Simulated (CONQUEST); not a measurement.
## SiOs under changes of volume

One of the cells (12.677 Å³/atom); the others are scaled copies at fixed shape and fractional positions:

```
CELL_PARAMETERS angstrom
2.93779 0.00000 0.00000
0.00000 2.93779 0.00000
0.00000 0.00000 2.93779
ATOMIC_POSITIONS crystal
Os 0.00000 0.00000 0.00000
Si 0.50000 0.50000 0.50000
```

The cell comes from a database or a generator and needn't be the stable form of this composition.

* Program: CONQUEST 1.3
* Functional: LDA-VWN
* Potentials or basis: PseudoDojo NC LDA, SZP, grid of 24 × 24 × 24 points
* k mesh: 8 × 8 × 8
* Occupations: fermi-dirac, width 0.027 eV
* Spin: no spin polarisation

```tsv
volume (Å³/atom)	energy over the lowest point (meV/atom)	pressure (GPa)
11.917	60.04	23.7
12.170	28.95	16.7
12.424	8.59	9.1
12.677	0.00	1.9
12.931	?	?
13.185	12.17	-9.0
13.438	30.71	-13.7
```

What does the run at 12.931 Å³/atom give?

Energy over the lowest point 1.84 meV/atom; pressure -4.0 GPa.

Worked out: A Birch-Murnaghan fit of order 3 (a polynomial in V^(-2/3)) to the other rows has its minimum at 12.77 Å³/atom with B0 = V·E''(V) = 309 GPa and B' = 3.4. It gives 1.41 meV/atom at 12.931 Å³/atom, against the run's 1.84, and -dE/dV = -3.8 GPa, against -4.0.

Energies are extrapolated to zero smearing.

Caveats: the atomic basis is small; the basis of atomic orbitals isn't converged, which shifts pressures, moduli and gaps.

Run times: 7 timed runs behind this (LDA-VWN equation of state) took 22 to 26 s of wall time each (median 23 s), on one thread of Intel Xeon 6975P-C (Granite Rapids). Launch command: `Conquest`. The hosts were shared with other jobs, which can slow a run.
